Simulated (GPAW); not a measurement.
Runs of GPAW 26.7.0 on Nb2SnC. It takes space group P6_3/mmc (No. 194, hexagonal). The conventional cell has a = 3.283 Å, b = 3.283 Å, c = 13.769 Å, α = 90.00°, β = 90.00°, γ = 120.00°. Sn (site symmetry -6m2) is surrounded by 6 Nb at 2.98 Å and 6 Sn at 3.28 Å. Around Nb (site symmetry 3m) lie 3 C at 2.22 Å. C (site symmetry -3m) has 6 Nb at 2.22 Å as nearest neighbours. The cell comes from a database or a generator and needn't be the stable form of this composition.

| task | level | potentials or basis | k mesh | cutoff (eV) | maxiter | band path | band points | convergence | mesh quality | gap on the mesh (eV) | pressure (GPa) | largest force (eV/Å) |
| --- | --- | --- | --- | --- | --- | --- | --- | --- | --- | --- | --- | --- |
| single point | PBEsol | PAW data sets generated in the run's folder for this functional, pw | 9 × 9 × 2 | 800 | 150 | - | - | - | not flagged | none | -7.4 | 0.60 |
| band structure | PBEsol | PAW data sets generated in the run's folder for this functional, pw | 6 × 6 × 2 | 800 | 150 | GMKGALHA,LM,KH | 60 | - | coarse | - | -7.4 | (a) |
| band structure | LDA | the program's PAW data sets (release 1.2.1) made for this functional, pw | 6 × 6 × 2 | 800 | 150 | GMKGALHA,LM,KH | 60 | - | coarse | - | -11.2 | 0.61 |
| single point | LDA | the program's PAW data sets (release 1.2.1) made for this functional, pw | 6 × 6 × 2 | 600 | 120 | - | - | default | coarse | none | -11.2 | 0.61 |

Alike in all rows: no spin polarisation; cell as given; smearing fermi-dirac 0.05 eV.

Q: Estimate the missing entries.

A: (a) 0.43.

Caveats: some runs use coarse meshes; the cutoff is short for stress and forces, so pressures can be off by a GPa or more (some runs).

A k mesh can miss the band edges, and the runs leave out spin-orbit coupling on Nb, Sn.

A gap of «none» marks a metal or a gap under the smearing width.

Not every run made on this cell is shown here.

Wall times with 8 atoms in the input: LDA single point, 91 s; PBEsol single point, 5.1 min; LDA band structure, 10 min; PBEsol band structure, 11 min. They ran on one thread of Arm Neoverse V2. Each time covers all that its run computed. The hosts were shared, so the times are rough.
